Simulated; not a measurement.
MgTe: the effect of functional

The system is MgTe.

```
CELL_PARAMETERS angstrom
0.00000 3.16602 3.16602
3.16602 0.00000 3.16602
3.16602 3.16602 0.00000
ATOMIC_POSITIONS crystal
Te 0.25000 0.25000 0.25000
Mg 0.00000 0.00000 0.00000
```

The cell comes from a database or a generator and needn't be the stable form of this composition.

The cell isn't the ideal one: volume scaled by 0.94.

Alike in all runs:

* Program: an electronic-structure code
* Task: single point
* Potentials or basis: all-electron LAPW, scalar-relativistic
* Basis error allowed: 0.001 eV/atom
* k mesh: 7 × 7 × 7
* Occupations: fermi-dirac, width 0.05 eV
* Spin: no spin polarisation

```tsv
functional	cutoff	gap on the mesh (eV)	pressure (GPa)
LDA	211 eV (chosen from the basis error)	2.46	0.7
PBEsol	210 eV (chosen from the basis error)	2.57	2.0
r2SCAN	210 eV (chosen from the basis error)	?	?
```

What does the run with functional r2SCAN give?

gap on the mesh 3.27 eV; pressure 2.7 GPa.

Caveats: spin-orbit coupling is left out, which moves the levels of the heavy elements; an odd mesh through Γ misses points on the zone boundary, where band edges often lie.

Wall-clock times with 2 atoms in the input: PBEsol single point, 17 s; r2SCAN single point, 21 s; LDA single point, 21 s. They ran on one thread of Intel Xeon at 2.5 GHz (Skylake/Cascade Lake). Each time covers all that its run computed. The hosts were shared, so the times are rough. The program was a development build.
